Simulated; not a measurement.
## LaP5

Computed with an electronic-structure code (plane waves, PAW, 420 eV cutoff): PBE, scalar-relativistic, no spin polarisation, 6×4×6 k-mesh, Gaussian smearing of 0.05 eV. The datasets are the program's generated set soft_2.

```xyz
12
Lattice="4.9329 0.0000 -0.0046 0.0000 9.7192 0.0000 -1.4930 0.0000 5.4141" Properties=species:S:1:pos:R:3 pbc="T T T"
La    2.0389    2.4298    0.6695
La    1.4010    7.2894    4.7400
P     0.2032    2.4298    3.0926
P     3.2367    7.2894    2.3169
P     2.5917    0.4137    4.8172
P     0.8482    5.2733    0.5923
P     0.8482    9.3055    0.5923
P     2.5917    4.4459    4.8172
P     3.5430    0.8841    2.9060
P    -0.1031    5.7437    2.5035
P    -0.1031    8.8350    2.5035
P     3.5430    3.9754    2.9060
```

The chain of runs began from a cell as deposited in COD, expanded in volume.

The geometry was relaxed with PBE and stays fixed; the gap of the first row includes a band path, the others are on their meshes. A negative pressure means that the level wants a smaller cell.

| level | k-mesh | gap (eV) | P (GPa) | f electrons (Löwdin) | rough cost (core-min) |
| --- | --- | --- | --- | --- | --- |
| PBE | 6×4×6 | metal | 0.0 | 0.23 | – |
| PBEsol | 6×4×6 | metal | -2.9 | 0.23 | 1.2 |
| r²SCAN | 6×4×6, 500 eV | 0.03 | -0.6 | 0.22 | 2.4 |
| PBE with spin–orbit coupling | 6×4×6 | metal | 0.0 | 0.23 | 12 |

Q: What do the gap and the pressure become under LDA (6×4×6)?

A: Gap zero (metallic), pressure -4.4 GPa; cost roughly 70 core-seconds.

**Why the levels differ.**

The pressures rise from LDA over PBEsol to PBE. The gradient terms favour an uneven density and so weaken the binding; PBEsol's are smaller than PBE's, and LDA has none.

Gaps under 0.15 eV aren't resolved from a metal at this smearing.

A gap on the mesh alone may close between its points.

Pressures are a third of the stress tensor's trace; costs are rough, on shared cores (Intel(R) Xeon(R) Platinum 8259CL CPU @ 2.50GHz (Skylake/Cascade Lake)).

The phosphorus network is electron-precise. Per formula unit, three P atoms have two P neighbours and count as singly negative, while the other two have three and count as neutral, which balances trivalent lanthanum. The Zintl picture therefore leads one to expect a semiconductor, and the metallic PBE result is probably a slight overlap between phosphorus lone-pair bands and empty P–P antibonding or La 5d states. Semilocal functionals typically place such empty states too low. The r²SCAN value doesn't settle whether a gap opens.

The f population of 0.22 to 0.23 fits a formally empty 4f shell, with the remainder plausibly due to weak covalent mixing and the overlap of phosphorus tails with the La projectors. With no occupied f shell to split, spin–orbit coupling leaves both this population and the pressure unchanged, and it doesn't remove the metallicity. The functional thus matters more than spin–orbit coupling for the equilibrium volume, while a hybrid or quasiparticle calculation would be a better test of the expected gap.
